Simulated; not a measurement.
CoH:

```
Co H
1.0
     0.00000    1.84296    1.84296
     1.84296    0.00000    1.84296
     1.84296    1.84296    0.00000
Co H
1 1
Direct
  0.00000 0.00000 0.00000
  0.50000 0.50000 0.50000
```

The cell comes from a database or a generator and needn't be the stable form of this composition.

```yaml
Program: an electronic-structure code
Task: relaxation of cell and atoms
Functional: r2SCAN
Potentials_or_basis: built-in PAW
Cutoff: "500 eV (not typed: the program's choice for these potentials)"
k_mesh: 12 × 12 × 12
Occupations: fermi-dirac, width 0.05 eV
Spin: collinear spin, ferromagnetic start
Starting_moments: "[2.0, 0.0] μB"
Hubbard_terms: Co d U = 2 eV
```

At the start: volume 6.26 Å³/atom.

Question: How do energy, volume and symmetry change on relaxing?

Answer: It ends after 9 steps and the volume is 7.29 Å³/atom (+16.5 %); space group Fm-3m (No. 225, to 0.05 Å); moment 1.95 μB per cell.

Step by step:
| step | energy change (eV) | largest force (eV/Å) | volume (Å³) |
| --- | --- | --- | --- |
| 1 | 0.0000 | 0.0000 | 12.52 |
| 2 | -0.1270 | 0.0000 | 13.56 |
| 3 | -0.1602 | 0.0000 | 14.36 |
| 4 | -0.1614 | 0.0000 | 14.56 |
| 5 | -0.1614 | 0.0000 | 14.57 |
| 6 | -0.1651 | 0.0000 | 14.57 |
| 7 | -0.1650 | 0.0000 | 14.58 |
| 8 | -0.1650 | 0.0000 | 14.58 |
| 9 | -0.1650 | 0.0000 | 14.58 |

Final structure:
```xyz
2
Lattice="0.0000 1.9391 1.9391 1.9391 0.0000 1.9391 1.9391 1.9391 0.0000" Properties=species:S:1:pos:R:3 pbc="T T T"
Co    0.0000    0.0000    0.0000
H     1.9391    1.9391    1.9391
```

Caveat: the magnetic or orbital state may not be the lowest; the volume moved by over 15 %; the plane-wave basis is chosen anew once the cell has moved, so the energies of steps on either side of that aren't comparable; the PAW data sets come from PBE, with cores solved anew for the run's functional, which leaves a small shift of forces and pressure; the U is typed as a test and isn't derived for this compound.

Timing: the r2SCAN+U cell relaxation behind this (2 atoms in its input) took 44 s of wall time on 2 threads of Arm Neoverse V1, with a peak memory of 0.38 GiB. The command was `dft run input.yaml --threads 2 --pin off --max-ram 5632MiB --backend cpu --events-out ev --progress --plain --runs-dir out`. The host was shared with other jobs. The program was a development build.
